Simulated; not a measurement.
Input for the program (plane-wave DFT, PAW):

```yaml
crystal:
  lattice:
    - [3.251361, 0.0, 0.0]
    - [0.0, 3.251361, 0.0]
    - [0.0, 0.0, 3.251361]
  atoms:
    - { symbol: Sc, position: [0.5, 0.5, 0.5] }
    - { symbol: Pt, position: [0.0, 0.0, 0.0] }
basis:
  ecutwfc: 420
kpoints:
  mp_grid: { grid: [14, 14, 14] }
hamiltonian:
  xc: pbe
scf:
  occupations: { method: gaussian, width: 0.1 }
output:
  forces: true
  stress: true
  eigenvalues: true
  populations: true
```

Launched with
```bash
dft run input.yaml --threads 1 --pin off --max-ram 1331MiB --backend cpu --events-out ev --progress --plain --runs-dir out
```

Theory: DFT PBE, scalar-relativistic, plane waves, PAW.

Part of what the program printed, abridged:

```
Pseudopotentials: kind: paw
Pseudopotential: Sc, paw, valence charge 11, recommended cutoff 420 eV (normal)
Pseudopotential: Pt, paw, valence charge 18, recommended cutoff 420 eV (normal)
Functional definition: PBE
Crystal: 2 atoms, lattice volume = 34.371 Å³
Basis set: ecut = 420 eV, 691 PW (Γ), exchange–correlation on 48×48×48 points (8 copies of the dense FFT grid, shifted against one another)
Bands: 19, of which v1, the nominal top of the filled ones, is band 15 counted from 1 (14 counted from 0)
Symmetry: 48 space group operations
Space group: Pm-3m (ITA 221), of the structure as read, at distance tolerance 3.3e-5 Å
k-points: 120 of 2744
Initial density: superposition of atomic densities (neutral atoms: chi_scale 0, normalization atom), corrected by the library's trained network
Initial wavefunctions: pseudopotential atomic-orbital guess
Functional: x = pbe(κ = 0.804, μ = 0.21951497), c = pbe(β = 0.06672455)
SCF iter   1: F=—  HF=-14661.226607 eV  |F-HF|=—  |Δ(HF+E_count)|=         —  Δρ=3.51e-3  dr2=4.74e-3  ethr=1.77e-3  ⟨swp⟩=4.3  Hψ=8940  notcnv=0
SCF iter   2: F=—  HF=-14661.226801 eV  |F-HF|=—  |Δ(HF+E_count)|=   1.94e-4  Δρ=1.99e-3  dr2=1.54e-3  ethr=1.63e-5  ⟨swp⟩=1.9  Hψ=3600  notcnv=0
SCF iter   3: F=—  HF=-14661.226582 eV  |F-HF|=—  |Δ(HF+E_count)|=   2.19e-4  Δρ=2.38e-4  dr2=2.56e-5  ethr=5.31e-6  ⟨swp⟩=2.0  Hψ=2659  notcnv=0
SCF iter   4: F=—  HF=-14661.226569 eV  |F-HF|=—  |Δ(HF+E_count)|=   1.27e-5  Δρ=4.68e-5  dr2=4.92e-7  ethr=8.84e-8  ⟨swp⟩=2.0  Hψ=2966  notcnv=0
SCF iter   5: F=-14661.226569 eV  HF=-14661.226569 eV  |F-HF|=3.26e-9  |Δ(HF+E_count)|=   6.86e-8  Δρ=5.06e-6  dr2=5.30e-9  ethr=1.70e-9  ⟨swp⟩=2.2  Hψ=3351  notcnv=0
SCF iter   6: F=-14661.226569 eV  HF=-14661.226569 eV  |F-HF|=6.73e-11  |Δ(HF+E_count)|=  7.04e-10  Δρ=7.18e-7  dr2=1.02e-10  ethr=1.83e-11  ⟨swp⟩=2.5  Hψ=7589  notcnv=0
SCF 1 converged in 6 iterations: F = -14661.226569 eV  dr2 = 1.02e-10
SCF converged after 6 iterations
Free energy (F): -14661.226569 eV
Harris-Foulkes:  -14661.226569 eV  (|F-HF|=6.73e-11)
Internal energy: -14661.221337 eV  (E = F + TS)
E sigma→0 (E₀):  -14661.223953 eV
Entropy (-TS):   -0.005232 eV (-2.616 meV/atom)
Fermi energy:    17.556323 eV
--- Per-component energies (eV) ---
  E_band       = -322.374021
  E_kinetic    = 903.286592
  E_local      = -2469.780116  (includes V_loc(G=0)·N_el)
  E_nonlocal   = 280.408888
  E_hartree    = 902.419926
  E_xc         = -368.909598
  E_vxc        = -435.665100  (∫ρ·V_xc dr)
  E_paw        = -10409.527676  (= ΣΔE_a)
  E_vpaw       = -405.464080  (= ΣTr[D̂ρ^β])
  E_aug_tail   = 0.000203  (compensation charges beyond the density's cutoff)
  E_ewald      = -3499.119557
  E_smearing   = -0.005232  (= −TS)
--- Forces (eV/Å), atoms counted from 1 ---
  atom   1  Sc     0.00000000     0.00000000     0.00000000
  atom   2  Pt     0.00000000     0.00000000     0.00000000
--- Stress (GPa, compression-positive) ---
        7.288323       0.000000       0.000000
        0.000000       7.288323       0.000000
        0.000000       0.000000       7.288323
  P = ⅓ Tr σ = 7.2883 GPa (72.883 kbar)
--- Band table (eV; the first three rows and the last of 120) ---
  k-point 0: bands = ["-81.0963", "-35.3084", "-35.3084", "-35.3084", "-32.2201", "-10.7447", "-10.7447", "-10.7447", "9.3771", "12.2282", "12.2282", "14.6870", "14.6870", "14.6870", "19.0661", "19.0661", "21.0988", "21.0988", "21.0988"]
  k-point 1: bands = ["-81.0962", "-35.3108", "-35.3082", "-35.3082", "-32.2184", "-10.7578", "-10.7442", "-10.7442", "9.4725", "12.2625", "12.2897", "14.6654", "14.6654", "14.7054", "18.9920", "19.0850", "20.8903", "20.8903", "21.0616"]
  k-point 2: bands = ["-81.0961", "-35.3174", "-35.3077", "-35.3077", "-32.2138", "-10.7941", "-10.7426", "-10.7426", "9.7513", "12.3621", "12.4675", "14.6061", "14.6061", "14.7578", "18.7824", "19.1133", "20.4178", "20.4178", "20.9569"]
  k-point 119: bands = ["-81.0935", "-35.3411", "-35.3411", "-35.3411", "-32.1545", "-10.9393", "-10.9393", "-10.9393", "13.1694", "13.1694", "13.1694", "16.0272", "16.0272", "16.1312", "16.1312", "16.1312", "20.7602", "21.3383", "21.3383"]
--- Löwdin populations: 2 sites ---
  site symbol q [e]
     0     Sc     10.7190
     1     Pt     18.0470
  spilling = 0.008068 (of n_electrons = 29.000000)
```

Self-consistency was reached.

Spin–orbit coupling is left out, which can shift energies with elements as heavy as these.

Time and hardware: the PBE single point behind this (2 atoms in its input) took 4.2 s on one thread (processor not recorded). The program was a development build.
